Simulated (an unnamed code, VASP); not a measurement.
# CO2 in two plane-wave programs, part 2 of 2

Aim: how closely do two programs agree when they are given the same cell, functional and k mesh? Of the first pair: The structure shown is the start of the unnamed-code relaxation below; VASP solves that cell, so the two are compared at the walk's first step.

VASP 6.6.1 and the unnamed code.

So far: Starting point; the unnamed code: relaxation, HSE06.

**3. VASP: single point, HSE06, start cell, pair 1**

Level of this step: HSE06; plane waves and PAW (C, O) (VASP).

The same cell, functional and mesh now go to VASP, with its own data sets.

Lines of VASP's logs that name or quote its potential files are left out.

The run reads the wave functions of an earlier VASP run, which isn't shown here.

Input file INCAR:

```
SYSTEM = CO2
PREC = Accurate
ENCUT = 520
EDIFF = 1E-06
NELM = 100
ISMEAR = 0
SIGMA = 0.01
LREAL = .FALSE.
ALGO = Normal
LHFCALC = .TRUE.
AEXX = 0.25
GGA = PE
HFSCREEN = 0.208
LASPH = .TRUE.
NBANDS = 22
PRECFOCK = Fast
LORBIT = 11
LWAVE = .FALSE.
LCHARG = .FALSE.
KPAR = 16
ISIF = 2
```

Input file POSCAR:

```
CO2
1.0
   -1.9588180000      1.9588180000      2.9678760000
    1.9588180000     -1.9588180000      2.9678760000
    1.9588180000      1.9588180000     -2.9678760000
C O
2 4
Direct
    0.7500000000      0.2500000000      0.5000000000
    0.0000000000      0.0000000000      0.0000000000
    0.7076084914      0.1250000000      0.0826084914
    0.0423915086      0.6250002553      0.9173917638
    0.3750000000      0.2923915086      0.4173915086
    0.8750000000      0.9576084914      0.5826084914
```

Input file KPOINTS:

```
Automatic mesh
0
Gamma
6 6 6
0 0 0
```

The projector-augmented-wave data sets are C and O (PBE family, release 64).

On the command line:

```
$ mpirun -np 16 vasp_std
```

Numbers of over 12 decimals in the logs are rounded to 6 here.

Output:

```text
[banner, memory and clock lines left out]
running   16 mpi-ranks, on    1 nodes
 distrk:  each k-point on    1 cores,   16 groups
 distr:  one band on    1 cores,    1 groups

 POSCAR found type information on POSCAR C O
 POSCAR found :  2 types and       6 ions
|                                                                             |
|           W    W    AA    RRRRR   N    N  II  N    N   GGGG   !!!           |
|           W    W   A  A   R    R  NN   N  II  NN   N  G    G  !!!           |
|           W    W  A    A  R    R  N N  N  II  N N  N  G       !!!           |
|           W WW W  AAAAAA  RRRRR   N  N N  II  N  N N  G  GGG   !            |
|           WW  WW  A    A  R   R   N   NN  II  N   NN  G    G                |
|           W    W  A    A  R    R  N    N  II  N    N   GGGG   !!!           |
|                                                                             |
|     For optimal performance we recommend to set                             |
|       NCORE = 2 up to number-of-cores-per-socket                            |
|     NCORE specifies how many cores store one orbital (NPAR=cpu/NCORE).      |
|     This setting can greatly improve the performance of VASP for DFT.       |
|     The default, NCORE=1 might be grossly inefficient on modern             |
|     multi-core architectures or massively parallel machines. Do your        |
|     Unfortunately you need to use the default for GW and RPA                |
|     calculations (for HF NCORE is supported but not extensively tested      |
|     yet).                                                                   |
|                                                                             |

 LDA part: xc-table for (Slater+PW92), standard interpolation
 found WAVECAR, reading the header
 POSCAR, INCAR and KPOINTS ok, starting setup
 FFT: planning ... GRIDC
 FFT: planning ... GRID_SOFT
 FFT: planning ... GRID
 reading WAVECAR
 the WAVECAR file was read successfully
 initial charge from wavefunction
 entering main loop
       N       E                     dE             d eps       ncg     rms          rms(c)
DAV:   1    -0.548150173294E+02   -0.54815E+02   -0.87877E-01  1566   0.102E+01    0.987E-01
DAV:   2    -0.548197282031E+02   -0.47109E-02   -0.90875E-02  1632   0.246E+00    0.686E-01
DAV:   3    -0.548155387760E+02    0.41894E-02   -0.87657E-03  1578   0.751E-01    0.384E-01
DAV:   4    -0.548153198331E+02    0.21894E-03   -0.22111E-03  1614   0.365E-01    0.219E-01
DAV:   5    -0.548151366682E+02    0.18316E-03   -0.19936E-04  1620   0.125E-01    0.120E-01
DAV:   6    -0.548150833468E+02    0.53321E-04   -0.63050E-05  1620   0.743E-02    0.654E-02
DAV:   7    -0.548150705038E+02    0.12843E-04   -0.82165E-06  1644   0.290E-02    0.374E-02
DAV:   8    -0.548150658832E+02    0.46206E-05   -0.18406E-06  1130   0.133E-02    0.218E-02
DAV:   9    -0.548150646159E+02    0.12673E-05   -0.99477E-07   918   0.904E-03    0.126E-02
DAV:  10    -0.548150642949E+02    0.32104E-06   -0.21486E-07   846   0.447E-03
   1 F= -.54815064E+02 E0= -.54815064E+02  d E =-.494441E-26
```

Parts of OUTCAR (step 3):

```text
ion  position               nearest neighbor table
   1  0.750  0.250  0.500-   3 1.39   5 1.39   6 1.39   4 1.39
   2  0.000  0.000  0.000-   4 1.39   3 1.39   5 1.39   6 1.39
   3  0.708  0.125  0.083-   1 1.39   2 1.39
   4  0.042  0.625  0.917-   2 1.39   1 1.39
   5  0.375  0.292  0.417-   1 1.39   2 1.39
   6  0.875  0.958  0.583-   1 1.39   2 1.39

  LATTYP: Found a body centered tetragonal cell.
 ALAT       =     3.9176360000
 C/A-ratio  =     1.5151361689

 Subroutine GETGRP returns: Found  8 space group operations
 (whereof  4 operations were pure point group operations)

The static configuration has the point symmetry S_4 .
 The point group associated with its full space group is D_2d.

 Found     30 irreducible k-points:

   k-points           NKPTS =     30   k-points in BZ     NKDIM =    216   number of bands    NBANDS=     22

   dimension x,y,z NGX =    30 NGY =   30 NGZ =   30
   dimension x,y,z NGXF=    60 NGYF=   60 NGZF=   60

   ENCUT  =  520.0 eV  38.22 Ry    6.18 a.u.   7.55  7.55  7.55*2*pi/ulx,y,z

   NELECT =      32.0000    total number of electrons

 k-points in reciprocal lattice and weights: Automatic mesh
   0.00000000  0.00000000  0.00000000       0.005
   0.16666667  0.00000000  0.00000000       0.037
   0.33333333  0.00000000 -0.00000000       0.037
   0.50000000  0.00000000 -0.00000000       0.019
   0.16666667  0.16666667  0.00000000       0.037
   0.33333333  0.16666667 -0.00000000       0.074
   0.50000000  0.16666667 -0.00000000       0.074
  -0.33333333  0.16666667  0.00000000       0.074
  -0.16666667  0.16666667  0.00000000       0.019
[...]
-0.33333333 -0.33333333  0.33333333       0.009
   0.50000000  0.50000000  0.50000000       0.005

  exchange ACFDT corr.  =         0.00000000  see jH, gK, PRB 81, 115126

 average (electrostatic) potential at core
       1 -51.6224       2 -51.6224       3 -66.2868       4 -66.2868       5 -66.2868
       6 -66.2868

 E-fermi :   1.1210

 k-point     1 :       0.0000    0.0000    0.0000
  band No.  band energies     occupation
    ...
     12      -0.3462      2.00000
     13      -0.3462      2.00000
     14       0.2662      2.00000
     15       0.2662      2.00000
     16       0.7348      2.00000
     17      10.9321      0.00000
     18      12.8739      0.00000
     19      12.9659      0.00000
     20      12.9659      0.00000
     21      16.1159      0.00000
    ...

 k-point     2 :       0.1667    0.0000    0.0000
  band No.  band energies     occupation
    ...
     12      -0.6720      2.00000
     13      -0.3080      2.00000
     14      -0.0556      2.00000
     15       0.2484      2.00000
     16       0.5633      2.00000
     17      11.2818      0.00000
     18      12.8975      0.00000
     19      12.9583      0.00000
     20      13.4937      0.00000
     21      15.6534      0.00000
    ...

 k-point     3 :       0.3333    0.0000   -0.0000
  band No.  band energies     occupation
    ...
     12      -1.5311      2.00000
     13      -0.8205      2.00000
     14      -0.0181      2.00000
     15       0.3435      2.00000
     16       0.8290      2.00000
     17      11.7131      0.00000
     18      12.9589      0.00000
     19      13.1575      0.00000
     20      14.0623      0.00000
     21      15.6482      0.00000
    ...

  Total       -1.0676121     -1.0676121     -0.5182814      0.0000000      0.0000000      0.0000000
  in kB      -37.5517474    -37.5517474    -18.2298154      0.0000000      0.0000000      0.0000000
  external PRESSURE =     -31.1111034 kB  Pullay stress =       0.0000000 kB

  energy-cutoff  :      520.00
  volume of cell :       45.55
      direct lattice vectors                 reciprocal lattice vectors
    -1.958818000  1.958818000  2.967876000     0.000000000  0.255255976  0.168470650
     1.958818000 -1.958818000  2.967876000     0.255255976  0.000000000  0.168470650
     1.958818000  1.958818000 -2.967876000     0.255255976  0.255255976  0.000000000

 POSITION                                       TOTAL-FORCE (eV/Angst)
 -----------------------------------------------------------------------------------
      0.00000      1.95882      1.48394        -0.000000      0.000000      0.000000
      0.00000      0.00000      0.00000        -0.000000      0.000000     -0.000000
     -0.97941      1.30304      2.22591        -0.000000      0.386946     -0.000000
      2.93823      0.65578     -0.74197        -0.000000     -0.386946     -0.000000
      0.65578      0.97941      0.74197        -0.386946      0.000000     -0.000000
      1.30304      0.97941      3.70985         0.386946      0.000000     -0.000000
 -----------------------------------------------------------------------------------
    total drift:                               -0.001027     -0.000028      0.000242

  FREE ENERGIE OF THE ION-ELECTRON SYSTEM (eV)
  ---------------------------------------------------
  free  energy   TOTEN  =       -54.8150642949 eV

  energy  without entropy=      -54.8150642949  energy(sigma->0) =      -54.81506429

 total charge
# of ion       s       p       d       tot
------------------------------------------
    1        0.795   1.555   0.000   2.350
    2        0.795   1.555   0.000   2.350
    3        1.572   3.659   0.000   5.232
    4        1.572   3.659   0.000   5.232
    5        1.572   3.659   0.000   5.232
    6        1.572   3.659   0.000   5.232
--------------------------------------------------
tot          7.879  17.748   0.000  25.627

[... 3 further parts left out ...]
```

The run ends at a pressure of -3.11 GPa, with forces up to 0.39 eV/Å.

**4. Differences**

Known differences besides the potentials themselves: exact exchange at q = 0 is treated differently, which shows on coarse meshes; VASP keeps PBE cores, the unnamed code makes them for the functional; fixed occupations in the unnamed code, narrow Gaussian smearing in VASP; the cutoff is 420 eV in the unnamed code and 520 eV in VASP; VASP takes a coarser grid for exact exchange (PRECFOCK = Fast). Total energies have different zeros and are not compared.

Forces (eV/Å; atoms numbered as in POSCAR):

```csv
atom,"unnamed code x, y, z","VASP x, y, z"
C1,"0.000, 0.000, 0.000","0.000, 0.000, 0.000"
C2,"0.000, 0.000, 0.000","0.000, 0.000, 0.000"
O3,"0.000, 0.486, 0.000","0.000, 0.387, 0.000"
O4,"0.000, -0.486, 0.000","0.000, -0.387, 0.000"
O5,"-0.486, 0.000, 0.000","-0.387, 0.000, 0.000"
O6,"0.486, 0.000, 0.000","0.387, 0.000, 0.000"
```

The forces differ by 47 meV/Å r.m.s., which is 25.7 % of the r.m.s. force of 0.182 eV/Å (both taken over all components).

**5. The unnamed code: relaxation, HSE06**

This run makes the geometry at which the two programs are then compared. The cell compared in this pair holds 45.26 Å³, against 45.55 Å³ for the pair before.

The structure compared here is the end of the unnamed-code relaxation.

This is the run of step 2 again, met here at its other cell.

**6. VASP: single point, HSE06, relaxed cell, pair 2**

The same cell, functional and mesh now go to VASP, with its own data sets.

The run reads the wave functions of an earlier VASP run, which isn't shown here.

INCAR is that of step 3.

Input file POSCAR:

```
CO2
1.0
   -1.9542822888      1.9542822888      2.9624887718
    1.9542822888     -1.9542822888      2.9624887718
    1.9542822888      1.9542822888     -2.9624887718
C O
2 4
Direct
    0.7500000000      0.2500000000      0.5000000000
    0.0000000000      0.0000000000      0.0000000000
    0.7113744785      0.1250000000      0.0863744785
    0.0386255215      0.6250000000      0.9136255215
    0.3750000000      0.2886255215      0.4136255215
    0.8750000000      0.9613744785      0.5863744785
```

KPOINTS is that of step 3.

On the command line:

```
$ mpirun -np 16 vasp_std
```

Output:

```text
[banner, memory and clock lines left out]
running   16 mpi-ranks, on    1 nodes
[...]
[... a notice as in an earlier step ...]

 LDA part: xc-table for (Slater+PW92), standard interpolation
 found WAVECAR, reading the header
 POSCAR, INCAR and KPOINTS ok, starting setup
[...]
reading WAVECAR
 the WAVECAR file was read successfully
 initial charge from wavefunction
 entering main loop
       N       E                     dE             d eps       ncg     rms          rms(c)
DAV:   1    -0.548237079417E+02   -0.54824E+02   -0.86893E-01  1578   0.102E+01    0.980E-01
DAV:   2    -0.548286262509E+02   -0.49183E-02   -0.87683E-02  1650   0.242E+00    0.685E-01
DAV:   3    -0.548244718078E+02    0.41544E-02   -0.83938E-03  1608   0.733E-01    0.383E-01
DAV:   4    -0.548242317878E+02    0.24002E-03   -0.21712E-03  1614   0.360E-01    0.217E-01
[...]
DAV:   8    -0.548239930386E+02    0.44853E-05   -0.17169E-06  1104   0.131E-02    0.217E-02
DAV:   9    -0.548239918077E+02    0.12308E-05   -0.92093E-07   894   0.889E-03    0.125E-02
DAV:  10    -0.548239915061E+02    0.30160E-06   -0.20675E-07   870   0.440E-03
   1 F= -.54823992E+02 E0= -.54823992E+02  d E =-.519508E-60
```

From OUTCAR (step 6):

```text
  Total        0.5866551      0.5866551      0.5332204      0.0000000      0.0000000      0.0000000
  in kB       20.7683570     20.7683570     18.8766981      0.0000000      0.0000000      0.0000000
  external PRESSURE =      20.1378040 kB  Pullay stress =       0.0000000 kB

 POSITION                                       TOTAL-FORCE (eV/Angst)
 -----------------------------------------------------------------------------------
      0.00000      1.95428      1.48124         0.000000     -0.000000      0.000000
      0.00000      0.00000      0.00000         0.000000     -0.000000      0.000000
     -0.97714      1.31474      2.22187         0.000000     -0.094859     -0.000000
      2.93142      0.63954     -0.74062         0.000000      0.094859      0.000000
      0.63954      0.97714      0.74062         0.094859     -0.000000      0.000000
      1.31474      0.97714      3.70311        -0.094859     -0.000000     -0.000000
 -----------------------------------------------------------------------------------
    total drift:                                0.000000      0.000001      0.000002

  FREE ENERGIE OF THE ION-ELECTRON SYSTEM (eV)
  ---------------------------------------------------
  free  energy   TOTEN  =       -54.8239915061 eV

  energy  without entropy=      -54.8239915061  energy(sigma->0) =      -54.82399151

[... 1 part as in an earlier step ...]

[... 2 further parts left out ...]
[key lines of the parts left out:]
E-fermi :   1.2369
```

The run ends at a pressure of 2.01 GPa, with forces up to 0.095 eV/Å.

**7. Side by side**

What differs besides the data sets and the points named for the pairs above, as far as they apply: the unnamed code's pressure holds a Pulay correction, VASP's none. Total energies have different zeros and are not compared.

Both answers:

```csv
quantity,unnamed code,VASP,difference
pressure (GPa),0.00,2.01,-2.02
gap on the k mesh (eV),10.058,9.987,+0.071
```

Forces (eV/Å; atoms numbered as in POSCAR):

```csv
atom,"unnamed code x, y, z","VASP x, y, z"
C1,"0.000, 0.000, 0.000","0.000, 0.000, 0.000"
C2,"0.000, 0.000, 0.000","0.000, 0.000, 0.000"
O3,"0.000, 0.000, 0.000","0.000, -0.095, 0.000"
O4,"0.000, 0.000, 0.000","0.000, 0.095, 0.000"
O5,"0.000, 0.000, 0.000","0.095, 0.000, 0.000"
O6,"0.000, 0.000, 0.000","-0.095, 0.000, 0.000"
```

The forces differ by 45 meV/Å r.m.s., where the r.m.s. force is 0.000 eV/Å in the unnamed code and 0.045 eV/Å in VASP: the atoms lie near their places of rest in the unnamed code, so a percentage would say little (all taken over all components). A gap on the mesh is an upper bound, since the band edges may lie between its points.

**8. Summary of results**

```
r.m.s. force difference (single point, HSE06, start cell, pair 1)           : 47 meV/Å
r.m.s. force difference (single point, HSE06, relaxed cell, pair 2)         : 45 meV/Å
difference in pressure (single point, HSE06, relaxed cell, pair 2)          : -2.0 GPa
difference in gap on the k mesh (single point, HSE06, relaxed cell, pair 2) : 0.071 eV
```

**Reading.** The r.m.s. force difference is 47 meV/Å (single point, HSE06, start cell, pair 1), beyond the 12 meV/Å picked in this series as the mark of a large difference. What causes the difference of the single point, HSE06, start cell, pair 1 pair stays open here. By the marks of this series, far apart in the single point, HSE06, relaxed cell, pair 2 pair: the r.m.s. force difference, 45 meV/Å and the difference in pressure, -2.0 GPa. What causes the difference of the single point, HSE06, relaxed cell, pair 2 pair stays open here. How closely two codes agree says nothing of how well the functional describes the real material.

[Lines on the potential files, build, host, timing and source positions are cut from VASP's logs without a mark.]

[Logs are printed without paths, hosts, clocks, repeated set-up lines and the standing remarks that a program may print on its own settings, such as how far it seeks lower states.]

[Hosts, paths, dates, database ids (printed as entryN), source tags and the programs' standing remarks are cut or masked in the printed files.]

[VASP runs that did not converge can be left out without a line of their own.]
